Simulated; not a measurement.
**ZrH2 under strain**

Level of theory: DFT r2SCAN, scalar-relativistic, plane waves, PAW. Settings: 500 eV cutoff, 10×10×8 k-mesh, Gaussian smearing of 0.10 eV, no spin polarisation.

The relaxed crystal:

```xyz
6
Lattice="3.5218 0.0000 0.0000 0.0000 3.5218 0.0000 0.0000 0.0000 4.4298" Properties=species:S:1:pos:R:3 pbc="T T T"
Zr    0.0000    0.0000    0.0000
Zr    1.7609    1.7609    2.2149
H     0.0000    1.7609    1.1075
H     1.7609    0.0000    1.1075
H     1.7609    0.0000    3.3224
H     0.0000    1.7609    3.3224
```

Deformation: c alone is stretched, the rest of the cell is held and the atoms relax, all within the symmetry that the strain leaves. Energies are extrapolated to zero smearing. Stress is positive in compression, on the Cartesian axes of the cell above. On this cell's mesh the reference holds a stress of up to 0.38 GPa.

Strains computed: -6.0, -4.0, -2.0, +2.0, +4.0, +6.0 %.

**Question.** At which strain does the energy stand 2.4 meV/atom over the relaxed crystal with σxx = -1.95, σyy = -1.95, σzz = -3.39 GPa?

**Answer.** +2.0 %.

Cost: 6 of the runs behind this (r2SCAN single point; inputs of 6 atoms) needed 14 to 15 s of wall time each (median 15 s), on one thread (processor not recorded). The program was a development build.
